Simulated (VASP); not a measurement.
The system is PbO (Litharge).

```xyz
4
Lattice="3.9900 0.0000 0.0000 0.0000 3.9900 0.0000 0.0000 0.0000 5.0100" Properties=species:S:1:pos:R:3 pbc="T T T"
Pb    1.9950    0.0000    3.8076
Pb    0.0000    1.9950    1.2024
O     1.9950    1.9950    0.0000
O     0.0000    0.0000    0.0000
```

| Quantity | Value |
| --- | --- |
| Program | VASP 6.6.1 |
| Task | relaxation of cell and atoms |
| Functional | r2SCAN |
| Potentials or basis | VASP PAW PBE potentials, release 64 (Pb_d, O) |
| Cutoff | 600 eV |
| k mesh | 6 × 6 × 6 |
| Occupations | gaussian, width 0.02 eV |
| Spin | no spin polarisation |

At the start: pressure 0.1 GPa; volume 19.94 Å³/atom.

Where does the relaxation end?

Over 12 steps the energy falls by 4.4 meV/atom and the volume is 21.07 Å³/atom (+5.7 %); space group P4/nmm (No. 129, to 0.05 Å).

The path:
| step | energy change (eV) | largest force (eV/Å) | pressure (GPa) | volume (Å³) |
| --- | --- | --- | --- | --- |
| 1 | 0.0000 | 0.2925 | 0.12 | 79.76 |
| 2 | -0.0056 | 0.0635 | 0.67 | 79.93 |
| 3 | -0.0061 | 0.0274 | 0.89 | 80.00 |
| 4 | -0.0093 | 0.0147 | 0.21 | 81.01 |
| 5 | -0.0096 | 0.0321 | -0.06 | 81.43 |
| 6 | -0.0108 | 0.0263 | -0.05 | 81.61 |
| 7 | -0.0137 | 0.0082 | 0.01 | 82.14 |
| 8 | -0.0170 | 0.0313 | 0.16 | 83.20 |
| 9 | -0.0147 | 0.1223 | 0.59 | 85.25 |
| 10 | -0.0174 | 0.0731 | 0.32 | 83.89 |
| 11 | -0.0167 | 0.1113 | -0.51 | 84.94 |
| 12 | -0.0178 | 0.0042 | 0.02 | 84.28 |

Final structure:
```
CELL_PARAMETERS angstrom
3.99659 0.00000 0.00000
0.00000 3.99659 0.00000
0.00000 0.00000 5.27665
ATOMIC_POSITIONS crystal
Pb 0.50000 0.00000 0.77455
Pb 0.00000 0.50000 0.22545
O 0.50000 0.50000 0.00000
O 0.00000 0.00000 0.00000
```

Caveat: the PAW data sets were made with another functional, which shifts forces and pressure a little.

Cost: the r2SCAN cell relaxation behind this (4 atoms in its input) took 9.7 min of wall time on 2 MPI ranks of Intel Xeon 6975P-C (Granite Rapids). Launch command: `mpirun -np 2 vasp_std > vasp.out`. The host was shared with other jobs.
